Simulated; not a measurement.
**ZnCdSe2: single point with HSE06 form with a typed share of exact exchange**

Crystal: ZnCdSe2.

```
CELL_PARAMETERS angstrom
4.15045 0.00000 0.00000
0.00000 4.15045 0.00000
0.00000 0.00000 5.96197
ATOMIC_POSITIONS crystal
Cd 0.00000 0.00000 0.00000
Se 0.50000 0.00000 0.27392
Se 0.00000 0.50000 0.72608
Zn 0.50000 0.50000 0.50000
```

The cell comes from a database or a generator and needn't be the stable form of this composition.

| Quantity | Value |
| --- | --- |
| Program | unnamed code |
| Task | single point |
| Functional | HSE06 form with a typed share of exact exchange |
| Potentials or basis | built-in PAW |
| Cutoff | 420 eV (not typed: the program's choice for these potentials) |
| k mesh | 4 × 4 × 3 |
| Occupations | fermi-dirac, width 0.05 eV |
| Spin | no spin polarisation |
| Screening (1/Å) | 0.2 |
| Share of exact exchange | 0.4 |

* Pressure: 0.1 GPa
* Largest force: 0.135 eV/Å
* Band gap on the k mesh: 2.50 eV, direct

Forces in eV/Å, atoms in the order of the input:
```
Cd   0.000  0.000  0.000
Se   0.000  0.000 -0.135
Se   0.000  0.000  0.135
Zn   0.000  0.000  0.000
```

Stress tensor (GPa, compression positive):
```
 0.19  0.00  0.00
 0.00  0.19  0.00
 0.00  0.00 -0.18
```

Levels at points of the mesh, in eV from the valence-band top:
| k point | band 30 | band 31 | band 32 | band 33 | band 34 | band 35 |
| --- | --- | --- | --- | --- | --- | --- |
| (0.00, 0.00, 0.00) | -0.16 | 0.00 | 0.00 | 2.50 | 4.57 | 5.26 |
| (0.00, -0.50, 0.00) | -2.31 | -1.19 | -0.67 | 5.44 | 6.03 | 7.33 |
| (-0.50, -0.50, 0.00) | -2.18 | -2.18 | -2.06 | 4.42 | 4.42 | 4.92 |

Run time: 50 s on 2 threads of Arm Neoverse V2, on a shared host, peak memory 1.8 GiB.

Caveat: odd divisions of the mesh miss points on the zone boundary, where band edges often lie, so the gap on the mesh can be too wide; the PAW data sets come from PBE, with cores solved anew for the run's functional, which leaves a small shift of forces and pressure; the thresholds are loose for stress.
